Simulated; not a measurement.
Runs of the program on BaO2. Symmetry: I4/mmm, No. 139, tetragonal system. The conventional cell has a = 3.802 Å, b = 3.802 Å, c = 6.779 Å, α = 90.00°, β = 90.00°, γ = 90.00°. Ba (site symmetry 4/mmm) has 10 O at 2.65 to 2.79 Å as nearest neighbours. Around O (site symmetry 4mm) lie 1 O at 1.48 Å.

```tsv
task	level	cutoff (eV)	points for each segment of the path	gap on the mesh (eV)	pressure (GPa)	V0 of scaled cells (Å³/atom)	B0 (GPa)	largest force (eV/Å)
band structure	r2SCAN	500	14	(c)	(d)	-	-	0.13
band structure	LDA	420	14	2.05	(a)	-	-	(b)
equation of state	LDA	420	-	-	-	15.42	105	-
equation of state	PBEsol	420	-	-	-	16.00	92	-
band structure	PBEsol	420	14	2.10	-1.8	-	-	0.27
```

Alike in all rows: potentials or basis built-in PAW; no spin polarisation; cell as given; k mesh 10 × 10 × 10; smearing fermi-dirac 0.05 eV.

Fill in the values left out.

(a) -5.2; (b) 0.58; (c) 2.69; (d) 1.1.

Caveats: spin-orbit coupling is left out, which moves the levels of the heavy elements (some runs); the PAW data sets come from PBE, with cores solved anew for the run's functional, which leaves a small shift of forces and pressure (some runs); the cell was scaled at fixed shape and fractional positions, which overstates the stiffness of a crystal with free parameters, most of all of layers and chains (some runs).

A k mesh can miss the band edges, and the runs leave out spin-orbit coupling on Ba.

Wall-clock times with 3 atoms in the input: PBEsol band structure, 5.2 s on 2 threads; LDA band structure, 11 s on one thread; r2SCAN band structure, 13 s on 2 threads; PBEsol equation of state, 18 s on 2 threads; LDA equation of state, 23 s on 2 threads. They ran on AMD EPYC 7R43 (Zen 3) or Intel Xeon at 2.3 GHz. This isn't a like-for-like benchmark. The hosts were shared, and the program was a development build.
